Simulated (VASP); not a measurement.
Set up this calculation in VASP 6.6.1, as the native input.

* Task: density of states
* Functional: PBE
* Potentials or basis: VASP PAW PBE potentials, release 64 (Fe, Na_pv, O)
* Cutoff: 520 eV
* k mesh: 7 × 7 × 7
* Occupations: fermi-dirac, width 0.05 eV
* Spin: collinear spin, ferromagnetic start
* Starting moments: [3.0, 0.0, 0.0, 0.0] μB
* Hubbard terms: Fe d U = 8 eV
* k mesh for the DOS: 11 × 11 × 11
* Occupations for the DOS: tetrahedron
* Further INCAR settings: ALGO = Normal; EDIFF = 1e-06

Crystal: NaFeO2.

```
CELL_PARAMETERS angstrom
1.50900 0.87122 5.33705
-1.50900 0.87122 5.33705
0.00000 -1.74245 5.33705
ATOMIC_POSITIONS crystal
Fe 0.50000 0.50000 0.50000
Na 0.00000 0.00000 0.00000
O 0.23486 0.23486 0.23486
O 0.76514 0.76514 0.76514
```

The cell is a database's computed one.

These files were run (other wordings do the same):

POSCAR

```
NaFeO2
1.0
    1.5090029946      0.8712232851      5.3370547170
   -1.5090029946      0.8712232851      5.3370547170
    0.0000000000     -1.7424465703      5.3370547170
Fe Na O
1 1 2
Direct
    0.5000000000      0.5000000000      0.5000000000
    0.0000000000      0.0000000000      0.0000000000
    0.2348611600      0.2348611600      0.2348611600
    0.7651388400      0.7651388400      0.7651388400
```

INCAR.step1

```
ALGO = Normal
EDIFF = 1E-6
ENCUT = 520
GGA = PE
ISIF = 2
ISMEAR = -1
ISPIN = 2
LASPH = T
LCHARG = T
LDAU = T
LDAUJ = 0 0 0
LDAUL = 2 -1 -1
LDAUPRINT = 1
LDAUTYPE = 2
LDAUU = 8 0 0
LMAXMIX = 4
LREAL = F
LWAVE = F
MAGMOM = 3 0 0 0
NELM = 100
PREC = Accurate
SIGMA = 0.05
```

KPOINTS.step1

```
k-points
0
Gamma
  7 7 7
```

INCAR.step2

```
ALGO = Normal
EDIFF = 1E-6
ENCUT = 520
GGA = PE
ICHARG = 11
ISIF = 2
ISMEAR = -5
ISPIN = 2
LASPH = T
LCHARG = F
LDAU = T
LDAUJ = 0 0 0
LDAUL = 2 -1 -1
LDAUPRINT = 1
LDAUTYPE = 2
LDAUU = 8 0 0
LMAXMIX = 4
LORBIT = 11
LREAL = F
LWAVE = F
MAGMOM = 3 0 0 0
NEDOS = 1001
NELM = 100
PREC = Accurate
SIGMA = 0.05
```

KPOINTS.step2

```
k-points
0
Gamma
  11 11 11
```

Potentials or basis: VASP PAW PBE potentials, release 64 (Fe, Na_pv, O).

The run is started by

```bash
$ cat potpaw_PBE.64/Fe/POTCAR potpaw_PBE.64/Na_pv/POTCAR potpaw_PBE.64/O/POTCAR > POTCAR
$ cp INCAR.step1 INCAR
$ cp KPOINTS.step1 KPOINTS
$ mpirun -np 1 vasp_std > vasp.out
$ cp INCAR.step2 INCAR
$ cp KPOINTS.step2 KPOINTS
$ mpirun -np 1 vasp_std > vasp.out
```

Results of the run:

* Net moment: 5.00 μB per cell
* Site moments: Fe +4.58; Na +0.01; O +0.21 μB
* Valence electrons inside the program's atomic spheres: Fe 6.76; Na 6.08; O 5.03

Caveat: a cell with one magnetic atom can't hold antiferromagnetic order, which such compounds often take.

It took 6.7 min on 1 thread of Intel(R) Xeon(R) 6975P-C (Granite Rapids), on a shared host, peak memory 0.43 GiB.
